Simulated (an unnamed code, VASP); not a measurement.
**HfS2 in VASP and in the unnamed code**

```
CELL_PARAMETERS angstrom
3.63966 0.00000 0.00000
-1.81983 3.15204 0.00000
0.00000 0.00000 6.05556
ATOMIC_POSITIONS crystal
Hf 0.00000 0.00000 0.00000
S 0.33333 0.66667 0.23605
S 0.66667 0.33333 0.76395
```

The cell is a database's computed one.

Alike in both runs: task relaxation of cell and atoms; functional PBEsol; k mesh 8 × 8 × 5; occupations fermi-dirac, width 0.05 eV; no spin polarisation.

```csv
,VASP,unnamed code
version,VASP 6.6.1,unnamed code
potentials or method,"VASP PAW PBE potentials, release 64 (Hf_pv, S)",unnamed-code PAW
plane-wave cutoff (eV),600,420
valence electrons in the cell,22,38
```

The unnamed code gave:

- relaxed volume (Å³/atom): 22.16
- relaxed cell length with the largest relative difference (Å): 5.948
- energy change over the relaxation (meV/atom): -4

Question: What did VASP give for the same quantities?

Answer: Relaxed volume (Å³/atom): 22.04; relaxed cell length with the largest relative difference (Å): 5.930; energy change over the relaxation (meV/atom): -5.

The two sets of potentials don't hold the same shells in valence.

Caveats: spin-orbit coupling is left out, which moves the levels of the heavy elements; this functional lacks dispersion, which binds the layers, so the pressure and a relaxed spacing across them are unreliable; the PAW data sets were made with another functional, which shifts forces and pressure a little (VASP); an odd mesh through Γ misses points on the zone boundary, where band edges often lie (VASP); odd divisions of the mesh miss points on the zone boundary, where band edges often lie, so the gap on the mesh can be too wide (unnamed code); the plane-wave basis is chosen anew once the cell has moved, so the energies of steps on either side of that aren't comparable (unnamed code); the PAW data sets come from PBE, with cores solved anew for the run's functional, which leaves a small shift of forces and pressure (unnamed code). PBEsol gaps usually lie below the measured ones, often by a third to a half.

How long it took:

- unnamed code: 22 s of wall time on 2 threads of an Intel Xeon at 2.5 GHz (Skylake/Cascade Lake), started by `dft run input.yaml --threads 2 --pin off --max-ram 5632MiB --backend cpu --events-out ev --progress --plain --runs-dir out`.

Each time is that of a single run on a host shared with other jobs, which can slow it. The unnamed code's time covers its whole relaxation, of 6 steps. The unnamed code was a development build. These times show the scale of the cost.
